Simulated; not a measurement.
The system is Ga2O3.

```
Ga O
1.0
     2.49125    1.43832    4.47767
    -2.49125    1.43832    4.47767
     0.00000   -2.87665    4.47767
Ga O
4 6
Direct
  0.32754 0.37303 0.43393
  0.12269 0.19965 0.13099
  0.65757 0.66816 0.60678
  0.81180 0.86061 0.86442
  0.57197 0.93750 0.25977
  0.29310 0.54461 0.89917
  0.96916 0.19729 0.57532
  0.48827 0.00283 0.76204
  0.74937 0.42509 0.02939
  0.00853 0.79124 0.43819
```

* Program: an electronic-structure code
* Task: relaxation of cell and atoms
* Functional: LDA
* Potentials or basis: built-in PAW
* Cutoff: 420 eV (not typed: the program's choice for these potentials)
* k mesh: 7 × 7 × 7
* Occupations: fermi-dirac, width 0.05 eV
* Spin: no spin polarisation

At the start: volume 9.63 Å³/atom.

**Question.** How do energy, volume and symmetry change on relaxing?

**Answer.** It ends after 8 steps and the volume is 9.41 Å³/atom (-2.2 %); space group R-3c (No. 167, to 0.05 Å).

Step by step:
```tsv
step	energy change (eV)	largest force (eV/Å)	volume (Å³)
1	0.0000	6.2990	96.27
2	-2.2490	3.6202	96.95
3	-3.3731	1.1511	93.37
4	-3.4932	0.0703	94.19
5	-3.4944	0.0066	94.19
6	-3.4811	0.0077	94.19
7	-3.4816	0.0009	94.12
8	-3.4811	0.0010	94.12
```

Final structure:
```
Ga O
1.0
     2.47487    1.42878    4.43530
    -2.47512    1.42877    4.43544
    -0.00014   -2.85797    4.43550
Ga O
4 6
Direct
  0.35574 0.35576 0.35576
  0.14425 0.14423 0.14423
  0.64426 0.64424 0.64423
  0.85575 0.85576 0.85577
  0.55278 0.94722 0.25000
  0.25000 0.55279 0.94721
  0.94721 0.25000 0.55278
  0.44722 0.05278 0.75000
  0.75000 0.44722 0.05279
  0.05279 0.74999 0.44722
```

Caveat: the plane-wave basis is chosen anew once the cell has moved, so the energies of steps on either side of that aren't comparable; the pressure holds a Pulay correction of +1.2 GPa for the finite cutoff; the PAW data sets come from PBE, with cores solved anew for the run's functional, which leaves a small shift of forces and pressure.

The LDA cell relaxation behind this (10 atoms in its input) took 6.6 min (wall time) on 4 threads of Intel Xeon at 2.5 GHz (Skylake/Cascade Lake), with a peak memory of 0.95 GiB. Command: `dft run input.yaml --threads 4 --pin off --max-ram 11264MiB --backend cpu --events-out ev --progress --plain --runs-dir out`. The host was shared with other jobs. The program was a development build.
